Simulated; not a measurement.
Input and command of a plane-wave DFT calculation:

```yaml
crystal:
  lattice:
    - [4.3647722784, 0.0, 0.0]
    - [-2.1823861392, 3.7800036748, 0.0]
    - [0.0, 0.0, 5.524570537]
  atoms:
    - { symbol: In, position: [0.333333333, 0.666666667, 0.75] }
    - { symbol: In, position: [0.666666667, 0.333333333, 0.25] }
    - { symbol: Cu, position: [0.3333333341, 0.6666666659, 0.25] }
    - { symbol: Cu, position: [0.6666666659, 0.3333333341, 0.75] }
    - { symbol: Cu, position: [0.0, 0.0, 0.0] }
    - { symbol: Cu, position: [0.0, 0.0, 0.5] }
basis:
  ecutwfc: 500
kpoints:
  mp_grid: { grid: [12, 12, 8] }
hamiltonian:
  xc: r2scan
scf:
  occupations: { method: gaussian, width: 0.1 }
output:
  forces: true
  stress: true
  eigenvalues: true
  write_density: true
  write_potential: true
  elf: true
  volumetric_format: npy
relax:
  adjacent_minimum: "off"
  f_tol: 0.008
  max_steps: 40
  cell: { stress_tol: 0.015, fix: [c, angles] }
```

```bash
dft run input.yaml --threads 1 --pin off --max-ram 2560MiB --backend cpu --events-out ev --progress --plain --runs-dir out
```

Processor: Oxide Virtual Turin-like Processor (Zen 5), 1 thread, on a host shared with other jobs.

Question: How long does it run, and how much memory does it take?

Answer: About 5 min on 1 thread of Oxide Virtual Turin-like Processor (Zen 5), with other jobs on the host, peak memory 1.3 GiB. It solves 62 bands at 215 k points (the mesh reduced by symmetry) with about 2283 plane waves (on the last cell), in 32 SCF iterations over 4 ionic steps.
